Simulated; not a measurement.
**Sensitivity of the gradients in Sr₂CaTeO₆ to the input**

Cell: an entry of the Crystallography Open Database (COD), its atoms then relaxed with r2SCAN in this cell.

```cif
data_Sr2CaTeO6
_symmetry_space_group_name_H-M 'P2_1/c'
_symmetry_Int_Tables_number 14
_cell_length_a 5.7992
_cell_length_b 5.8376
_cell_length_c 10.0416
_cell_angle_alpha 90.000
_cell_angle_beta 125.081
_cell_angle_gamma 90.000
loop_
_atom_site_label
_atom_site_type_symbol
_atom_site_symmetry_multiplicity
_atom_site_Wyckoff_symbol
_atom_site_fract_x
_atom_site_fract_y
_atom_site_fract_z
Sr Sr 4 e 0.2577 0.4648 0.7500
Ca Ca 2 c 0.0000 0.5000 0.0000
Te Te 2 b 0.5000 0.0000 0.0000
O9 O 4 e 0.3545 0.2664 0.0428
O13 O 4 e 0.2735 0.8069 0.0381
O17 O 4 e 0.1960 0.0217 0.7722
```

One atom of each set is listed.

Reference run. Computed with an electronic-structure code: DFT, r2SCAN, plane waves and PAW, scalar-relativistic, 500 eV cutoff, Γ-centred 5×4×3 k-points, Fermi–Dirac smearing 0.02 eV.

**Question.** The input is changed as follows: `hamiltonian.xc`: r2scan → rpbe; `hamiltonian.pseudopotentials`: {kind: paw} → {kind: paw, source: jth}; `kpoints.mp_grid.shift`: not typed → [0.5, 0.5, 0.5]. What happens to V_zz (10²¹ V/m²) and η?

**Answer.** 

| site | V_zz reference | η reference | V_zz changed | η changed |
| --- | --- | --- | --- | --- |
| Sr | -4.66 | 0.41 | -4.49 | 0.41 |
| Ca | 0.40 | 0.57 | 0.39 | 0.47 |
| Te | 0.59 | 0.95 | -0.44 | 0.44 |
| O9 | 9.97 | 0.16 | 10.83 | 0.14 |
| O13 | 9.88 | 0.15 | 10.72 | 0.13 |
| O17 | 10.00 | 0.08 | 10.85 | 0.07 |

The largest change of V_zz along a kept axis is on O9, from 9.97 to 10.83. In per cent, |V_zz| changes by -4 on Sr, +9 on O (all sites that start above 0.5, bar those whose gradient vanishes or changes sign or whose main axis turns by over 40°). On Te the largest principal value lies along another axis in the second run, so the two V_zz can't be compared directly. The cutoff that the program takes moves with it, from 500 to 1380 eV. The changed run reads another set of PAW files, with 144 valence electrons a neutral cell instead of 164. At these positions, which the reference run relaxed to, the changed run has forces up to 1.6 eV/Å, so its atoms aren't at their own equilibrium. Its pressure is 13 GPa, against 0 GPa in the reference run. New warnings: cores frozen at nuclei, radial quadrature taken.

On the reference run: Without spin–orbit coupling the gradients at and beside Te can be off by some per cent, at some sites by more.

Cost: of two timed runs behind this (inputs of 20 atoms), the shorter took 56 s of wall time and the longer 2.2 min, on 4 threads of Arm Neoverse V2. Launch command: `dft run input.yaml --threads 4 --pin off --max-ram 8192MiB --backend cpu --events-out ev --progress --plain --runs-dir out`. The hosts were shared, so the times are rough. The program was a development build.
